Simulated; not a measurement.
The cell of AlH₃ is invented: random cell by space group and Wyckoff sites (P4mm, No. 99). The dimensions are guesses.

```cif
data_structure
_symmetry_space_group_name_H-M 'P4mm'
_symmetry_Int_Tables_number 99
_cell_length_a 2.6384
_cell_length_b 2.6384
_cell_length_c 5.5512
_cell_angle_alpha 90.000
_cell_angle_beta 90.000
_cell_angle_gamma 90.000
_cell_volume 38.64
loop_
_atom_site_label
_atom_site_type_symbol
_atom_site_symmetry_multiplicity
_atom_site_Wyckoff_symbol
_atom_site_fract_x
_atom_site_fract_y
_atom_site_fract_z
_atom_site_occupancy
Al1 Al 1 b 0.50000 0.50000 0.54140 1
H1 H 1 a 0.00000 0.00000 0.99494 1
H2 H 2 c 0.50000 0.00000 0.54853 1
```

Computed with DFT PBE, scalar-relativistic, plane waves, PAW. Cutoff 420 eV, Gaussian smearing, Γ-centred meshes. Cell and atoms relax first on a coarse mesh and then on a finer one. In between, the cell is made exact in the group found at 0.06 Å. In metals the finer mesh still leaves noise of several meV/atom or more. The steps can't lower the symmetry of their start. No spin polarisation.

A guess keeps its type if space group and coordination stay and the shape of the cell changes little (axis ratios within about 15 %, angles within 6°); the volume may change.

Task: Does it keep its structure type, or change into something else?

Result: It doesn't keep its type. The symmetry stays P4mm (No. 99). The volume per atom shrinks by 15.2 %, from 9.7 to 8.2 Å³. The shortest distance goes from 1.32 Å (Al–H) to 1.72 Å (Al–H). The ratio c/a of the conventional cell changes by a factor of 0.72. Counting neighbours within 15 % of an atom's shortest distance, the start has Al 4, H 2/8 and the end Al 4, H 6/8. In detail, at the end Al is surrounded by 4 H at 1.72 Å and 4 H at 2.16 Å; around H on a site of symmetry 4mm lie 4 Al at 2.16 Å, 4 H at 2.34 Å and 8 H at 2.72–2.79 Å; H on a site of symmetry 2mm has 2 Al at 1.72 Å, 4 H at 1.97 Å, 2 H at 2.34 Å and 6 H at 2.72–2.79 Å.

```
CELL_PARAMETERS angstrom
2.78560 0.00000 0.00000
0.00000 2.78560 0.00000
0.00000 0.00000 4.22259
ATOMIC_POSITIONS crystal
Al 0.50000 0.50000 0.72606
H 0.00000 0.00000 0.93311
H 0.50000 0.00000 0.48712
H 0.00000 0.50000 0.48712
```

Formation energies are uncorrected and refer to the elements' standard structures at the same level (H₂ as a molecule).

Task: At what energy does it end?

Result: +0.38 eV/atom. The separate elements lie lower, so it is unstable against them.

The last run used a 16×16×12 mesh (in the run's order of axes) for its 4-atom cell and Gaussian smearing of 0.10 eV. Weakly bound directions are ill-defined at this level, which has no dispersion term. With hydrogen, zero-point motion can shift formation energies by some tens of meV/atom. A structure relaxed within its symmetry needn't be a true minimum. Another cell of AlH3 relaxed alike, in R-3c (a cell as deposited in COD), lies 0.38 eV/atom lower, so this cell isn't the stable form at this level.

In counts of neighbours, a slash parts the counts of unlike sites.

Wall-clock times, where recorded: PBE single point (4 atoms), 1.2 s; PBE cell relaxation (4 runs, 4 to 8 atoms), 11 to 97 s each. They ran on one thread of Arm Neoverse V2. Launch command: `dft run input.yaml --threads 1 --pin off --max-ram 2560MiB --backend cpu --events-out ev --progress --plain --runs-dir out`. Each time covers all that its run computed. The hosts were shared, and the program was a development build.
